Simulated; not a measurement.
# GdCu: the effect of functional

GdCu:

```
Gd Cu
1.0
     3.50200    0.00000    0.00000
     0.00000    3.50200    0.00000
     0.00000    0.00000    3.50200
Gd Cu
1 1
Direct
  0.50000 0.50000 0.50000
  0.00000 0.00000 0.00000
```

Alike in all runs:

| Item | Value |
| --- | --- |
| Program | unnamed code |
| Task | band structure |
| Potentials or basis | built-in PAW |
| k mesh | 4 × 4 × 4 |
| Occupations | fermi-dirac, width 0.05 eV |
| Spin | collinear spin, ferromagnetic start |
| Starting moments | [7.0, 0.6] μB |

```csv
functional,cutoff,pressure (GPa),moment (μB)
LDA,420 eV (not typed: the program's choice for these potentials),-6.9,7.35
PBEsol,420 eV (not typed: the program's choice for these potentials),-4.1,7.45
r2SCAN,500 eV (not typed: the program's choice for these potentials),?,?
```

Question: What does the run with functional r2SCAN give?

Answer: Pressure -1.6 GPa; moment 7.71 μB.

Caveats: all runs use coarse meshes; the PAW data sets come from PBE, with cores solved anew for the run's functional, which leaves a small shift of forces and pressure; the magnetic or orbital state may not be the lowest (some runs).

Wall times with 2 atoms in the input: PBEsol band structure, 5.3 s; LDA band structure, 7.1 s; r2SCAN band structure, 9.4 s. They ran on 2 threads of Intel Xeon Platinum 8259CL (Skylake/Cascade Lake). Each time covers all that its run computed. The hosts were shared, so the times are rough. The program was a development build.
